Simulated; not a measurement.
Theory: DFT PBE, scalar-relativistic, plane waves, PAW. Settings: cutoff 420 eV, Γ-centred meshes spaced at most about 0.3 Å⁻¹, and about 0.25 Å⁻¹ or finer for metals (2π included), Gaussian smearing. No spin polarisation.

Temperature and zero-point effects are left out.

Question: Which of these relaxed structures of Te3As2 is the lowest in energy?
A.

```xyz
5
Lattice="3.8513 0.0000 0.0000 0.0000 3.8513 0.0000 0.0000 0.0000 9.2411" Properties=species:S:1:pos:R:3 pbc="T T T"
Te    0.0000    0.0000    0.0000
Te    1.9257    1.9257    7.4681
Te    1.9257    1.9257    1.7730
As    0.0000    0.0000    4.6206
As    1.9257    1.9257    4.6206
```

B.

```xyz
10
Lattice="6.9026 0.0000 0.0000 0.0000 6.9026 0.0000 0.0000 0.0000 6.9026" Properties=species:S:1:pos:R:3 pbc="T T T"
Te    0.0000    3.4513    3.4513
Te    0.0000    3.4513    0.0000
Te    3.4513    0.0000    3.4513
Te    0.0000    0.0000    3.4513
Te    3.4513    0.0000    0.0000
Te    3.4513    3.4513    0.0000
As    1.7256    1.7256    1.7256
As    1.7256    5.1769    5.1769
As    5.1769    5.1769    1.7256
As    5.1769    1.7256    5.1769
```

C.

```xyz
5
Lattice="5.3226 0.0000 0.0000 -2.6613 4.6095 0.0000 0.0000 0.0000 10.6634" Properties=species:S:1:pos:R:3 pbc="T T T"
Te    0.0000    3.0730    2.9169
Te    2.6613    1.5365    2.9169
Te    0.0000    0.0000    1.9275
As    0.0000    0.0000    8.1503
As    0.0000    0.0000    6.0354
```

D.

```xyz
10
Lattice="7.5016 -2.0349 0.0000 7.5016 2.0349 0.0000 -1.0254 0.0000 10.0938" Properties=species:S:1:pos:R:3 pbc="T T T"
Te    0.3400    0.0000    2.8904
Te   13.6379    0.0000    7.2034
Te   11.3887    0.0000    3.3860
Te    2.5892    0.0000    6.7078
Te    5.5141    0.0000    0.3149
Te    8.4638    0.0000    9.7789
As    2.9429    0.0000    1.4192
As   11.0350    0.0000    8.6747
As    8.9337    0.0000    4.4168
As    5.0442    0.0000    5.6770
```

Answer: D. The next of these, B, lies 0.32 eV/atom higher. Forms: D C2/m; B Pn-3m; A P4/mmm; C P6mm. Counting all near atoms (for each partner element, those within 1.25 times its shortest distance or 1.15 times the sum of covalent radii, where it is the nearest in units of that sum or under 1.3; a plus sign parts groups by distance over the sum of covalent radii; a slash parts the counts of unlike sites): D has Te 3/5, As 3+2/6; B has Te 8, As 6; A has Te 10/8+4, As 4/6; C has Te 6, As 1. C holds As–As pairs (shortest 2.11 Å) (bonds between like non-metal atoms; other contacts aren't counted). Origin: A, B and C, invented; D, reached from a cell as deposited in COD, among other starts.

No dispersion correction is applied, so the spacing and binding between layers, chains or molecules are poorly described (C2/m, P6mm), and this can change margins and order among such cells. These runs have no spin–orbit coupling, which can matter for Te. Cells relaxed within their symmetry can be saddle points. Some candidate types were left out of the draw beforehand, so a known form may be missing.
